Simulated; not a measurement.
Working through a surface slab of Cu₃Sb, space group Fm-3m

With the program's Python interface.

The script reads `cu3sb.vasp`:
```text
Cu3Sb
1.0
   0.00000000    3.11295200    3.11295200
   3.11295200    0.00000000    3.11295200
   3.11295200    3.11295200    0.00000000
Cu Sb
3 1
Direct
   0.50000000    0.50000000    0.50000000
   0.25000000    0.25000000    0.25000000
   0.75000000    0.75000000    0.75000000
   0.00000000    0.00000000    0.00000000
```

Typed at the interpreter:
```pycon
>>> from dataclasses import dataclass
>>> import warnings
>>> import dft as az
>>> from ase.build import surface
>>> from ase.io import read
>>> import numpy as np
>>> @dataclass(frozen=True)
... class Settings:
...     filling: str = "Fermi-Dirac"
...     cutoff: int = 420
...
>>> settings = Settings()
>>> warnings.simplefilter("ignore", az.DeckWarning)
>>> atoms = read("cu3sb.vasp", format="vasp")
>>> # the plane is named in the basis of this cell
>>> slab = surface(atoms, (1, 1, 1), 3, vacuum=6.0)
>>> slab.pbc = (True, True, False)
>>> print(slab.get_chemical_formula(), "area {:.3f} A^2, cell height {:.2f} A".format(np.linalg.norm(np.cross(slab.cell[0], slab.cell[1])), slab.cell[2, 2]))
Cu9Sb3 area 16.784 A^2, cell height 21.88 A
>>> def common(structure):
...     return (
...         az.Crystal.from_ase(structure).calculation()
...         .occupations(settings.filling)
...         .functional(az.Functional.PBESOL)
...         .basis(settings.cutoff)
...     )
...
>>> job = common(slab).kpoints(5, 5, 1).potential().forces()
>>> res = job.run()
RunWarning: The output density's exchange-correlation potential varies sharply where the density is thin. Do not read a vacuum level from v_tot or v_xc, or from such a field of the output density. On a cell that repeats whose density bears no net charge and no dipole along the vacuum's axis use v_es (v_loc + v_h of [...]
>>> summary = res.report
>>> res.lattice.cell_ang
array([[ 4.40237894,  0.        ,  0.        ],
       [ 2.20118947,  3.812572  ,  0.        ],
       [ 0.        ,  0.        , 43.56990043]])
>>> print(f"slab free energy {summary['free_energy_ev']:.4f} eV, Fermi level {summary['fermi_energy_ev']:.3f} eV")
slab free energy -78518.6684 eV, Fermi level -4.397 eV
>>> print("vacuum reading:", {k: round(v, 3) for k, v in summary.get("vacuum", {}).items() if isinstance(v, float)})
vacuum reading: {'free_states_from_ev': -0.06, 'bound_up_to_ev': -0.149}
>>> # surface energy from the bulk energy at the same settings
>>> bulk = common(atoms).kpoints(6, 6, 6).run().report
>>> excess = summary["free_energy_ev"] - bulk["free_energy_ev"] * len(slab) / len(atoms)
>>> area = np.linalg.norm(np.cross(slab.cell[0], slab.cell[1]))
>>> print(f"mean surface energy {excess / (2 * area) * 16.02177:.3f} J/m^2 ({1000 * excess / (2 * area):.1f} meV/A^2)")
mean surface energy 1.039 J/m^2 (64.8 meV/A^2)
>>> print("z (A) and force along z (eV/A)")
z (A) and force along z (eV/A)
>>> for site, force in sorted(zip(res.lattice.sites, summary["forces_ev_ang"]), key=lambda pair: pair[0].position_ang[2]):
...     print(f"{site.symbol:3s} {site.position_ang[2]:8.3f} {force[2]:9.4f}")
...
Sb     6.000    0.8488
Cu     6.899    0.0986
Cu     7.797   -0.3246
Cu     8.696   -0.4091
Sb     9.595    0.2948
Cu    10.493   -0.0231
Cu    11.392   -0.0710
Cu    12.290   -0.0949
Sb    13.189    0.4679
Cu    14.088    0.5051
Cu    14.986   -0.0620
Cu    15.885   -1.2306
```

Absolute energies stand on the zero of these potentials, so only differences at equal settings mean something. A total without «per atom» is that of the whole cell that was run. No spin polarisation was allowed. For a metal this k-point mesh is coarse: on a finer one energies can move by several to tens of meV an atom and pressures by half a GPa or more, differences at one mesh by less. Only differences from the Fermi energy are physical; the zero of the scale is a convention. This cell is a computed structure, which may not be the phase found in nature. Warnings are shown shortened and without file and line. The slab is thin and cut from the structure as given; a cut can leave two unlike or polar faces, and the surface energy is then their mean. Miller indices refer to the vectors of the cell as typed, and the lattice isn't relaxed for this functional, so relaxation and surface energy can hold strain. The script silences the warnings on its input, which a real study should read. It ran for 50 s on 1 thread of Intel(R) Xeon(R) 6975P-C (Granite Rapids) (shared host), peak memory 1.2 GiB.
